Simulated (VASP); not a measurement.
# Mg5Zn2O8 (a cell with a defect) in VASP: further runs

The runs below take Mg5Zn2O8 (a cell with a defect) through single point, with PBE.

All numbers are computed with VASP 6.6.1; they aren't measurements. Logs are shortened: lines on timing, memory, paths and dates and some standing lists are left out, and cuts for length are marked.

### 1 The cell of the first run

The cell holds a defect, 15 atoms: a = 6.039 Å, b = 6.044 Å, c = 6.044 Å, α = 60.07°, β = 60.02°, γ = 60.02°.

### 2 Single point, PBE (Mg vacancy, atoms relaxed)

INCAR

```
SYSTEM = Mg5Zn2O8
  ALGO = Fast
  EDIFF = 1E-6
  ENCUT = 520
  GGA = PE
  ISIF = 2
  ISMEAR = 0
  LASPH = .TRUE.
  LCHARG = .TRUE.
  LELF = .TRUE.
  LREAL = Auto
  LVHAR = .TRUE.
  LWAVE = .FALSE.
  NBANDS = 54
  NELECT = 84.0
  NELM = 100
  PREC = Accurate
  SIGMA = 0.05
```

KPOINTS

```
k-points
0
G
  4 4 4
  0 0 0
```

POSCAR

```
Mg5Zn2O8
1.0
   -6.0394792171      0.0000000000      0.0000000000
   -3.0197396086     -4.2724936186     -3.0252126966
   -3.0197396086     -4.2724936186      3.0252126966
Mg Zn O
5 2 8
Direct
    0.5000000000      0.0000000000      0.0000000000
    0.5000000000      0.5000000000      0.5000000000
    1.0000000000      0.5000000000      0.0000000000
    0.5000000000      0.0000000000      0.5000000000
    0.5000000000      0.5000000000      0.0000000000
    0.0000000000      0.0000000000      0.0000000000
    0.0000000000      0.5000000000      0.5000000000
    0.7370561336      0.2630650453      0.2407862032
    0.7370561336      0.7407862032      0.7630650453
    0.2613996429      0.2499176340      0.7499176340
    0.2640068122      0.7390806316      0.2390806316
    0.7359931878      0.2609193684      0.7609193684
    0.7386003571      0.7500823660      0.2500823660
    0.2629438664      0.7369349547      0.7592137968
    0.2629438664      0.2592137968      0.2369349547
```

Potentials or basis: VASP PAW PBE potentials, release 64 (Mg, Zn, O).

Run with:

```console
cat potpaw_PBE.64/Mg/POTCAR potpaw_PBE.64/Zn/POTCAR potpaw_PBE.64/O/POTCAR > POTCAR
mpirun -np 1 vasp_std > vasp.out
```

OUTCAR:

```text
SYSTEM = Mg5Zn2O8
   EDIFF = 1E-6
   ENCUT = 520
   GGA = PE
   ISIF = 2
   ISMEAR = 0
   LASPH = .TRUE.
   LREAL = Auto
   NELECT = 84.0
   NELM = 100
   PREC = Accurate

 ion  position               nearest neighbor table
   1  0.500  0.000  0.000-  10 2.09  13 2.09   9 2.12  15 2.12  11 2.13  12 2.13   6 3.02   6 3.02
                             3 3.02   3 3.02   5 3.02   5 3.02   4 3.02   4 3.02   2 3.03   2 3.03
   2  0.500  0.500  0.500-  10 2.09  13 2.09   8 2.12  14 2.12  11 2.13  12 2.13   7 3.02   7 3.02
                             3 3.02   3 3.02   5 3.02   4 3.02   4 3.02   5 3.02   1 3.03   1 3.03
   3  0.000  0.500  0.000-  10 2.14  13 2.14   8 2.14   9 2.14  14 2.14  15 2.14   5 3.02   5 3.02
                             1 3.02   1 3.02   2 3.02   2 3.02   6 3.02   6 3.02   7 3.02   7 3.02
   4  0.500  0.000  0.500-  10 2.14  13 2.14   8 2.14   9 2.14  14 2.14  15 2.14   6 3.02   7 3.02
                             6 3.02   7 3.02   2 3.02   2 3.02   1 3.02   1 3.02   5 3.03   5 3.03
   5  0.500  0.500  0.000-   9 2.04  15 2.04  14 2.04   8 2.04  11 2.04  12 2.04   3 3.02   3 3.02
                             6 3.02   7 3.02   6 3.02   7 3.02   1 3.02   2 3.02   2 3.02   1 3.02
   6  0.000  0.000  0.000-  11 2.15  12 2.15   8 2.15  14 2.15  13 2.19  10 2.19   1 3.02   1 3.02
                             5 3.02   4 3.02   4 3.02   5 3.02   3 3.02   3 3.02   7 3.03   7 3.03
   7  0.000  0.500  0.500-  11 2.15  12 2.15   9 2.15  15 2.15  13 2.19  10 2.19   2 3.02   2 3.02
                             4 3.02   5 3.02   4 3.02   5 3.02   3 3.02   3 3.02   6 3.03   6 3.03
   8  0.737  0.263  0.241-   5 2.04   2 2.12   3 2.14   4 2.14   6 2.15
   9  0.737  0.741  0.763-   5 2.04   1 2.12   3 2.14   4 2.14   7 2.15
  10  0.261  0.250  0.750-   2 2.09   1 2.09   4 2.14   3 2.14   6 2.19   7 2.19
  11  0.264  0.739  0.239-   5 2.04   2 2.13   1 2.13   6 2.15   7 2.15
  12  0.736  0.261  0.761-   5 2.04   2 2.13   1 2.13   6 2.15   7 2.15
  13  0.739  0.750  0.250-   2 2.09   1 2.09   4 2.14   3 2.14   6 2.19   7 2.19
  14  0.263  0.737  0.759-   5 2.04   2 2.12   3 2.14   4 2.14   6 2.15
  15  0.263  0.259  0.237-   5 2.04   1 2.12   3 2.14   4 2.14   7 2.15

  LATTYP: Found a body centered orthorhombic cell.
 ALAT       =     6.0394792171
 B/A-ratio  =     1.0018124371
 C/A-ratio  =     1.4148549784

  Lattice vectors:

 A1 = (   3.0197396086,   4.2724936186,   3.0252126966)
 A2 = (  -3.0197396085,   4.2724936186,  -3.0252126966)
 A3 = (  -3.0197396086,  -4.2724936186,   3.0252126966)

Analysis of symmetry for initial positions (statically):
=====================================================================
 Subroutine PRICEL returns:
 Original cell was already a primitive cell.

 Routine SETGRP: Setting up the symmetry group for a
 body centered orthorhombic supercell.
[... 169 lines left out ...]
  Thomas-Fermi vector in A             =   2.460519
   LORBIT       =      0    0 simple, 1 ext, 2 COOP (PROOUT), +10 PAW based schemes
   GGA     = PE    functional components
   LHFCALC =     F    Hartree Fock is set to
   AEXX    =    0.0000 exact exchange contribution
   IVDW    =     0    specifies the selected vdW correction
   LEPSILON=     F    determine dielectric tensor
   LRPA    =     F    only Hartree local field effects (RPA)
 non-spin polarized calculation
 RMM-DIIS sequential band-by-band and
 Gauss-broadening in eV      SIGMA  =   0.05
  energy-cutoff  :      520.00
  volume of cell :      156.12
 maximum number of plane-waves:      4279
 NGX is ok and might be reduce to    48
   NGX = 23   NGY = 23   NGZ = 23

 number of electron      84.0000015 magnetization

 Free energy of the ion-electron system (eV)
  ---------------------------------------------------
  ext. energy  EPLUGINS =         0.00000000
  ---------------------------------------------------
  free energy    TOTEN  =       -75.08539050 eV

  energy without entropy =      -75.08539050  energy(sigma->0) =      -75.08539050

 E-fermi :   2.7106     XC(G=0): -10.9913

 val. band max:        2.4559217492   @ k =   0.5000   0.5000   0.5000
 cond. band min:       5.2781773590   @ k =   0.0000   0.0000   0.0000
 fundamental gap:      2.8222556098
 Fermi energy:         2.7105675507

 k-point     1 :       0.0000    0.0000    0.0000
  band No.  band energies     occupation
      1     -15.4379      2.00000
      2     -14.8148      2.00000
      3     -14.1080      2.00000
      4     -13.7426      2.00000
      5     -13.6429      2.00000
      6     -13.6388      2.00000
[... 1357 lines left out ...]
     53      13.6126      0.00000
     54      13.9493      0.00000

------------------------ aborting loop because EDIFF is reached ----------------------------------------

  FORCE on cell =-STRESS in cart. coord.  units (eV):
  Direction    XX          YY          ZZ          XY          YZ          ZX
  --------------------------------------------------------------------------------------
  -------------------------------------------------------------------------------------
  Total       13.6625652     12.6340906     13.5846366      0.3109295      0.0000000      0.0000000
  in kB      140.2090364    129.6545452    139.4093121      3.1908444      0.0000000      0.0000000
  external PRESSURE =     136.4242979 kB  Pullay stress =       0.0000000 kB

 VOLUME and BASIS-vectors are now :
 -----------------------------------------------------------------------------
  energy-cutoff  :      520.00
  volume of cell :      156.12
      direct lattice vectors                 reciprocal lattice vectors
    -6.039479217  0.000000000  0.000000000    -0.165577190  0.117027676  0.000000000
    -3.019739609 -4.272493619 -3.025212697     0.000000000 -0.117027676 -0.165277635
    -3.019739609 -4.272493619  3.025212697     0.000000000 -0.117027676  0.165277635

 POSITION                                       TOTAL-FORCE (eV/Angst)
 -----------------------------------------------------------------------------------
     -3.01974      0.00000      0.00000         0.000000     -0.000000      0.000000
     -6.03948     -4.27249      0.00000         0.000000     -0.000000      0.000000
     -1.50987     -2.13625     -1.51261         0.000000     -0.000000      0.000000
     -4.52961     -2.13625      1.51261         0.000000     -0.000000     -0.000000
     -4.52961     -2.13625     -1.51261         0.000000     -0.000000      0.000000
      0.00000      0.00000      0.00000         0.000000     -0.000000      0.000000
     -3.01974     -4.27249      0.00000         0.000000     -0.000000      0.000000
     -5.97293     -2.15270     -0.06740         0.008727     -0.042374     -0.008503
     -8.99267     -6.42519      0.06740         0.008727     -0.042374      0.008503
     -4.59796     -4.27179      1.51261        -0.055260     -0.001145      0.000000
     -4.54826     -4.17919     -1.51261        -0.060800      0.015295      0.000000
     -7.53070     -4.36580      1.51261         0.060800     -0.015295      0.000000
     -7.48100     -4.27320     -1.51261         0.055260      0.001145      0.000000
     -6.10602     -6.39229      0.06740        -0.008727      0.042374      0.008503
     -3.08628     -2.11979     -0.06740        -0.008727      0.042374     -0.008503
 -----------------------------------------------------------------------------------
    total drift:                                0.000000      0.000000     -0.000000

  FREE ENERGIE OF THE ION-ELECTRON SYSTEM (eV)
  ---------------------------------------------------
  free  energy   TOTEN  =       -75.0853904984 eV

  energy  without entropy=      -75.0853904984  energy(sigma->0) =      -75.08539050
```

Run time: 7.3 min. Hardware: 1 thread of Intel Xeon Platinum 8488C (Sapphire Rapids), shared host; peak memory 0.38 GiB.

Results:

- Free energy: -75.0854 eV
- Largest force: 0.063 eV/Å
- Band gap on the k mesh: 2.82 eV, indirect (least direct gap 2.90 eV)

Forces on the atoms (eV/Å):
```
Mg   0.000  0.000  0.000
Mg   0.000  0.000  0.000
Mg   0.000  0.000  0.000
Mg   0.000  0.000  0.000
Mg   0.000  0.000  0.000
Zn   0.000  0.000  0.000
Zn   0.000  0.000  0.000
O    0.009 -0.042 -0.009
O    0.009 -0.042  0.009
O   -0.055 -0.001  0.000
O   -0.061  0.015  0.000
O    0.061 -0.015  0.000
O    0.055  0.001  0.000
O   -0.009  0.042  0.009
O   -0.009  0.042 -0.009
```

Caveat: the cell carries a net charge on a neutralising background, which shifts energy and pressure; the cell is charged against a uniform background, so pressure and absolute levels hang on convention.

(Part 1 of 2 ends here.)
